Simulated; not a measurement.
# InP (P6_3mc) in the unnamed code: band structure with HSE06

Aim: the band structure of InP with HSE06.

Everything below comes from runs of the unnamed code. Logs are shortened: lines on timing, memory, paths and dates and some standing lists are left out, and cuts for length are marked.

### Step 1. The structure

It takes space group P6_3mc (No. 186, hexagonal). The conventional cell has a = 4.168 Å, b = 4.168 Å, c = 6.840 Å, α = 90.00°, β = 90.00°, γ = 120.00°. In (site symmetry 3m) is surrounded by 4 P at 2.55 to 2.56 Å. Around P (site symmetry 3m) lie 4 In at 2.55 to 2.56 Å.

Measurements of this composition are mostly on another form, of space group No. 216.

### Step 2. Band structure, HSE06

The input, input:

```
crystal:
  lattice:
    - [4.1681106533, 0.0, 0.0]
    - [-2.0840553266, 3.6096897115, 0.0]
    - [0.0, 0.0, 6.83999007]
  atoms:
    - { symbol: In, position: [0.3333333333, 0.6666666667, 0.00019625] }
    - { symbol: In, position: [0.6666666667, 0.3333333333, 0.50019625] }
    - { symbol: P, position: [0.3333333333, 0.6666666667, 0.37480475] }
    - { symbol: P, position: [0.6666666667, 0.3333333333, 0.87480475] }
hamiltonian:
  xc: hse06
  pseudopotentials: { kind: paw }
kpoints:
  mp_grid: { grid: [6, 6, 4] }
  band_path:
    path:
      - [[0.0, 0.0, 0.0], [0.5, 0.0, 0.0], [0.3333333333, 0.3333333333, 0.0], [0.0, 0.0, 0.0], [0.0, 0.0, 0.5], [0.5, 0.0, 0.5], [0.3333333333, 0.3333333333, 0.5], [0.0, 0.0, 0.5]]
      - [[0.5, 0.0, 0.5], [0.5, 0.0, 0.0]]
      - [[0.3333333333, 0.3333333333, 0.0], [0.3333333333, 0.3333333333, 0.5]]
    npoints: 4
scf:
  occupations: { method: fermi_dirac, width: 0.05 }
  n_extra_bands: 10
output:
  forces: true
  stress: true
  eigenvalues: true
  fatbands: false
```

Potentials or basis: unnamed-code PAW.

Output:

```text
Warning: output.stress: scf.convergence.dr2_threshold = 1e-7 eV (the SCF's general default) is looser than the 4e-10 eV advised for a printed stress (1e-10 eV for each atom of the cell: 4). What an SCF threshold leaves in a stress goes as its square root, and in the free energy as the threshold itself, and one threshold admits the most on a small cell: of the crystals measured, under no hybrid functional and no lock of the moments, on runs that ended without the residual-converged pass, on stresses that held no estimate of that error, the worst erred by over 100 MPa in a component at 1e-7 eV an atom and by under 5 at 1e-10. Set scf.convergence.dr2_threshold to 4e-10 eV or tighter. The threshold is an SCF's pass mark: one that does not reach it within its budget of iterations ends unconverged, or closes short of it on a stop that the run arms, and scf.convergence.dr2_threshold's page says what that costs each kind of run
Warning: output.stress: scf.exx.energy_threshold = 1e-6 eV is looser than the 4e-8 eV advised for a stress under a hybrid functional (1e-8 eV for each atom of the cell: 4). Every SCF of the exchange loop can meet its threshold on dr2 while the loop round them stops early: no threshold on dr2 bounds what that leaves in the stress. Set scf.exx.energy_threshold to 4e-8 eV or tighter. The threshold is the loop's pass mark: a loop that does not reach it within its budget of cycles ends unconverged, and scf.exx.energy_threshold's page has the law
scf.n_extra_bands = 10 over 18 filled bands (N_el = 36.0): the run solves 28 bands
GPUs: using 1 of 1 available (devices: 1).
Engine: dft, x86_64-unknown-linux-gnu
Pseudopotentials: kind: paw
Pseudopotential: In, paw, valence charge 13, recommended cutoff 420 eV (normal), In.paw
Pseudopotential: P, paw, valence charge 5, recommended cutoff 420 eV (normal), P.paw
Functional definition: HSE06
  parameter a = 0.25
  parameter omega = 0.11/bohr
  exchange = pbe_x - a*pbe_x_sr(omega) + a*exact_x_sr(omega)
  correlation = pbe_c
device memory: the entry about to start is reckoned to put 0.9 GiB on a device that reports 62.4 GiB free (of which the cap on the GPU budget leaves the run 18.0 GiB)
GPU FFT provider: cuFFT
GPU libraries: cuBLAS 13.8.2, cuFFT 12.4.0, cuSOLVER 12.3.4
Crystal: 4 atoms, lattice volume = 102.912 Å³
Basis set: ecut = 420 eV, 1985 PW (Γ), exchange–correlation on 60×60×96 points (8 copies of the dense FFT grid, shifted against one another)
Bands: 28, of which v1, the nominal top of the filled ones, is band 18 counted from 1 (17 counted from 0)
Symmetry: 12 space group operations
Space group: P63mc (ITA 186), of the structure as read, at distance tolerance 4.7e-5 Å
k-points: 21 of 144 (time reversal used)
Non-local potential: In, projectors of the file, l = 0: 2, l = 1: 2, l = 2: 2, l = 3: 2
Non-local potential: P, projectors of the file, l = 0: 2, l = 1: 2, l = 2: 2
PAW form: soft (Blöchl's): semilocal exchange-correlation on the pseudo side does not see the compensation charge
PAW frozen core: In, regenerated for the run's functional, and the local potential with it (the file was generated under x = pbe(κ = 0.804, μ = 0.2195149727645171), c = pbe(β = 0.06672455060314922))
PAW frozen core: P, regenerated for the run's functional, and the local potential with it (the file was generated under x = pbe(κ = 0.804, μ = 0.2195149727645171), c = pbe(β = 0.06672455060314922))
PAW one-centre angular grid: In, 590 points (default); XC on 64 Gauss nodes
PAW one-centre angular grid: P, 110 points (default); XC on 64 Gauss nodes
Initial density: superposition of atomic densities (neutral atoms: chi_scale 0, normalization atom), corrected by the library's trained network
Initial wavefunctions: pseudopotential atomic-orbital guess
GPU buffer pool allocated for 43200 grid points (all kernels)
GPU transforms: local potential and band sums: pruned to the plane-wave sphere, on 27×27×45
Functional: x = pbe(κ = 0.804, μ = 0.2195149727645171), c = pbe(β = 0.06672455060314922), warm-up for x = pbe(κ = 0.804, μ = 0.2195149727645171) + 0.25 (exact − pbe) at short range (hse, ω = 0.20786987370883472 Å⁻¹), c = pbe(β = 0.06672455060314922); HSE06 as pw.x's `hse` composes it (authors' and Libxc's form: `xc: wpbeh`)
SCF iter   1: F=—  HF=-12707.967424 eV  |F-HF|=—  |Δ(HF+E_count)|=         —  Δρ=2.15e-3  dr2=9.73e-3  ethr=1.77e-3  ⟨swp⟩=12.9  Hψ=3038  notcnv=0
preconditioner: auto → none  [insulator: Δε(μ)=0.641 eV  Ē_g=15.438 eV  σ=0.050 eV  W_gap=1.00  n_scr=22 (ndim 8)  ℏωp=22.0 eV  f_vac=0.034  D(μ)=0.00/eV (n_scr^D=0)]
iter 2 solved again at ethr=1.46e-6 eV; its pass at ethr=2.70e-5 eV (dr2=5.24e-4 eV) is discarded
SCF iter   2: F=—  HF=-12707.965256 eV  |F-HF|=—  |Δ(HF+E_count)|=   2.17e-3  Δρ=5.58e-4  dr2=5.34e-4  ethr=1.46e-6  ⟨swp⟩=3.0  Hψ=2873  notcnv=0
SCF iter   3: F=—  HF=-12707.965159 eV  |F-HF|=—  |Δ(HF+E_count)|=   9.72e-5  Δρ=1.94e-4  dr2=4.45e-5  ethr=1.46e-6  ⟨swp⟩=3.0  Hψ=1040  notcnv=0
SCF iter   4: F=-12707.965222 eV  HF=-12707.965223 eV  |F-HF|=9.83e-7  |Δ(HF+E_count)|=   6.41e-5  Δρ=6.57e-5  dr2=4.79e-6  ethr=1.24e-7  ⟨swp⟩=4.0  Hψ=1410  notcnv=0
SCF 1 stopped early in 4 iterations: F = -12707.965222 eV  dr2 = 4.79e-6
[... 15 lines left out ...]
SCF iter   5: F=—  HF=-12717.004979 eV  |F-HF|=—  |Δ(HF+E_count)|=   1.20e-4  Δρ=1.06e-4  dr2=7.15e-6  ethr=6.87e-8  ⟨swp⟩=4.1  Hψ=1435  notcnv=0
SCF iter   6: F=-12717.004978 eV  HF=-12717.004978 eV  |F-HF|=1.49e-8  |Δ(HF+E_count)|=   1.13e-6  Δρ=1.16e-5  dr2=7.36e-7  ethr=1.80e-8  ⟨swp⟩=3.7  Hψ=1181  notcnv=0  defer=2
SCF 2 stopped early in 6 iterations: F = -12717.004978 eV  dr2 = 7.36e-7
  Residual-converged pass: ⟨swp⟩=4.0  Hψ=1500  notcnv=0  max |occ|·‖R‖ = 6.5e-6 eV (tolerance 6.7e-6 eV)  dr2=7.35e-7  dr2_onsite=6.31e-9  max |Δocc| = 5.6e-12
hybrid outer 1: dexx = +1.171e-2 eV, tail = 1.26e-5 eV
GPU FFT provider: cuFFT
GPU libraries: cuBLAS 13.8.2, cuFFT 12.4.0, cuSOLVER 12.3.4
GPU buffer pool allocated for 43200 grid points (all kernels)
GPU transforms: local potential and band sums: pruned to the plane-wave sphere, on 27×27×45
Exchange kernel: α = 0.2500, screened, ω = 0.2079 Å⁻¹, Wigner–Seitz truncation, v(0) = 1046.8450 eV·Å³, q-mesh 6×6×4, nearest image of the exchange supercell L = 25.01 Å, pair-density grid 20×20×30, without the augmentation charges, whose exchange is taken in its separable form by FFT convolution over the k-point mesh (sized by the pseudopotential files, 25×25×48 at the most), smooth part of the exact exchange by density-matrix convolution in up to 5.67 GiB of GPU memory as planned if the GPU has room (build and FFT work areas not counted)
Frozen-core exchange: fock
SCF iter   1: F=—  HF=-12717.004754 eV  |F-HF|=—  |Δ(HF+E_count)|=         —  Δρ=3.24e-5  dr2=6.98e-7  ethr=1.75e-7  ⟨swp⟩=5.8  Hψ=1500  notcnv=0
preconditioner: auto → none  [insulator: Δε(μ)=1.430 eV  Ē_g=17.465 eV  σ=0.050 eV  W_gap=1.00  n_scr=22 (ndim 8)  ℏωp=22.0 eV  f_vac=0.032  D(μ)=0.00/eV (n_scr^D=0)]
SCF iter   2: F=—  HF=-12717.004754 eV  |F-HF|=—  |Δ(HF+E_count)|=   6.64e-8  Δρ=8.61e-6  dr2=8.23e-8  ethr=1.80e-9  ⟨swp⟩=3.9  Hψ=1416  notcnv=0
SCF iter   3: F=—  HF=-12717.004754 eV  |F-HF|=—  |Δ(HF+E_count)|=   1.92e-7  Δρ=5.70e-6  dr2=2.60e-8  ethr=1.26e-10  ⟨swp⟩=4.7  Hψ=1714  notcnv=0  defer=1
SCF iter   4: F=—  HF=-12717.004754 eV  |F-HF|=—  |Δ(HF+E_count)|=   6.55e-9  Δρ=1.61e-6  dr2=1.94e-9  ethr=6.08e-11  ⟨swp⟩=2.9  Hψ=1048  notcnv=0  defer=1
SCF iter   5: F=-12717.004754 eV  HF=-12717.004754 eV  |F-HF|=3.98e-10  |Δ(HF+E_count)|=   3.31e-9  Δρ=9.15e-7  dr2=5.30e-10  ethr=3.79e-12  ⟨swp⟩=4.9  Hψ=1399  notcnv=0  defer=6
SCF 3 converged in 5 iterations: F = -12717.004754 eV  dr2 = 5.30e-10
  Residual-converged pass: ⟨swp⟩=3.2  Hψ=1256  notcnv=0  max |occ|·‖R‖ = 6.2e-7 eV (tolerance 6.3e-7 eV)  dr2=5.18e-10  dr2_onsite=1.15e-10  max |Δocc| = 1.4e-14
hybrid outer 2: dexx = +2.213e-7 eV, tail = 4.39e-9 eV, Δε = 1.71e-3 eV (about 3.98e-5 eV left of the loop's levels), ΔF = 7.46e-4 eV/Å (tail 2.08e-4)
device memory: the entry about to start is reckoned to put 0.6 GiB on a device that reports 62.9 GiB free (of which the cap on the GPU budget leaves the run 18.0 GiB)
NSCF: frozen V_eff on 39 k-points, pencils in batches of 32, up to order 124
hybrid SCF converged: 2 outer / 11 inner (+4 warm-up), last move |dexx| = 2.21e-7 eV, tail = 4.39e-9 eV
Stability not checked: this state was not tested for a lower state beside it, because the functional holds exact exchange (a hybrid, or Hartree-Fock), whose exchange loop this test does not read (fock_operator; see scf.lower_state_search)
Free energy (F): -12717.004754 eV
Frozen-core exchange: fock
Harris-Foulkes:  -12717.004754 eV  (|F-HF|=3.98e-10)
Internal energy: -12717.004754 eV  (E = F + TS)
E sigma→0 (E₀):  -12717.004754 eV
Entropy (-TS):   -0.000000 eV (-0.000 meV/atom)
Fermi energy:    7.090633 eV
--- Per-component energies (eV) ---
  E_band       = -169.111129
  E_kinetic    = 626.188413
  E_local      = -2829.822651  (includes V_loc(G=0)·N_el)
  E_nonlocal   = 802.350206
  E_hartree    = 1118.888250
  E_xc         = -441.106311
  E_vxc        = -256.196322  (∫ρ·V_xc dr)
  E_exx        = -80.852880  (= α·E_x^exact, valence–valence)
  E_paw        = -9492.430036  (= ΣΔE_a)
  E_vpaw       = -587.702143  (= ΣTr[D̂ρ^β])
  E_aug_tail   = 0.000059  (compensation charges beyond the density's cutoff)
  E_ewald      = -2421.090957
  E_core_change = 0.871153  (= ΣΔE_core)
  E_smearing   = -0.000000  (= −TS)
  E_closure    = 0.000001  (closes the sum)
  Σ components = -12717.004754   (vs F -12717.004754, Δ=0.00e0)
--- Forces (eV/Å), atoms counted from 1 ---
  atom   1  In    -0.00000000    -0.00000000    -0.00420877
  atom   2  In     0.00000000     0.00000000    -0.00420877
  atom   3  P      0.00000000    -0.00000000     0.00421297
  atom   4  P     -0.00000000     0.00000000     0.00421297
  max |Σ_I F_I| component: 8.40e-6 eV/Å
--- Stress (GPa, compression-positive) ---
       -0.074696      -0.000000      -0.000000
       -0.000000      -0.074696       0.000000
        0.000000       0.000000      -0.171841
  P = ⅓ Tr σ = -0.1071 GPa (-1.071 kbar)
--- Band table (eV; the first three rows and the last of 21) ---
  k-point 0: bands = ["-9.6925", "-9.5866", "-9.5801", "-9.5801", "-9.5578", "-9.5578", "-9.4481", "-9.4481", "-9.4178", "-9.4178", "-6.2852", "-4.4803", "0.1748", "5.2516", "5.2516", "6.2482", "6.3557", "6.3557", "7.7857", "8.2802", "11.1135", "11.1135", "11.4349", "12.7162", "12.7162", "15.0001", "15.0001", "15.0048"]
  k-point 1: bands = ["-9.6772", "-9.6024", "-9.5775", "-9.5775", "-9.5617", "-9.5617", "-9.4431", "-9.4431", "-9.4217", "-9.4217", "-6.0992", "-4.8756", "0.9253", "4.7127", "5.3893", "5.3893", "6.1636", "6.1636", "8.4520", "8.8546", "11.2768", "11.2768", "11.2835", "12.3626", "12.3626", "14.1139", "15.4932", "15.5216"]
  k-point 2: bands = ["-9.6400", "-9.6400", "-9.5703", "-9.5703", "-9.5703", "-9.5703", "-9.4317", "-9.4317", "-9.4317", "-9.4317", "-5.5762", "-5.5762", "2.6485", "2.6485", "5.7503", "5.7503", "5.7503", "5.7503", "8.8926", "8.8926", "11.7389", "11.7389", "11.7389", "11.7389", "12.4123", "12.4123", "16.1599", "16.1599"]
  k-point 20: bands = ["-9.7147", "-9.7147", "-9.5268", "-9.5268", "-9.5220", "-9.5220", "-9.4379", "-9.4379", "-9.4351", "-9.4351", "-3.9290", "-3.9290", "0.2699", "0.2699", "2.8997", "2.8997", "4.7997", "4.7997", "9.6406", "9.6406", "11.7883", "11.7883", "12.9148", "12.9148", "14.8206", "14.8206", "15.0986", "15.0986"]
```

Run time: 91 s. Hardware: 1 × NVIDIA H100 80GB HBM3 with 2 threads of AMD EPYC 7R13 (Zen 3), shared host; peak memory 3.2 GiB.

Results:

* Free energy: -12717.0048 eV
* Pressure: -0.1 GPa
* Largest force: 0.004 eV/Å
* Band gap on the k mesh: 1.43 eV, direct
* Band gap along the path: 1.43 eV, direct

Forces on the atoms (eV/Å):
```
In   0.000  0.000 -0.004
In   0.000  0.000 -0.004
P    0.000  0.000  0.004
P    0.000  0.000  0.004
```

Stress tensor (GPa, compression positive):
```
-0.07  0.00  0.00
 0.00 -0.07  0.00
 0.00  0.00 -0.17
```

Levels at the corners of the path, in eV from the valence-band top:
```csv
point,band 15,band 16,band 17,band 18,band 19,band 20,band 21,band 22
Γ,-1.10,-0.11,0.00,0.00,1.43,1.92,4.76,4.76
M,-3.73,-2.50,-2.06,-1.08,2.53,3.32,4.38,5.60
K,-4.16,-2.72,-2.72,-2.48,3.25,5.24,5.24,7.12
Γ,-1.10,-0.11,0.00,0.00,1.43,1.92,4.76,4.76
A,-0.61,-0.61,-0.61,-0.61,2.54,2.54,5.38,5.38
L,-1.92,-1.92,-1.88,-1.88,2.45,2.45,4.04,4.04
H,-3.46,-3.46,-1.56,-1.56,3.28,3.28,5.43,5.43
A,-0.61,-0.61,-0.61,-0.61,2.54,2.54,5.38,5.38
L,-1.92,-1.92,-1.88,-1.88,2.45,2.45,4.04,4.04
M,-3.73,-2.50,-2.06,-1.08,2.53,3.32,4.38,5.60
K,-4.16,-2.72,-2.72,-2.48,3.25,5.24,5.24,7.12
H,-3.46,-3.46,-1.56,-1.56,3.28,3.28,5.43,5.43
```

Caveat: spin-orbit coupling is left out, which moves the levels of the heavy elements; the PAW data sets come from PBE, with cores solved anew for the run's functional, which leaves a small shift of forces and pressure; the thresholds are loose for stress.
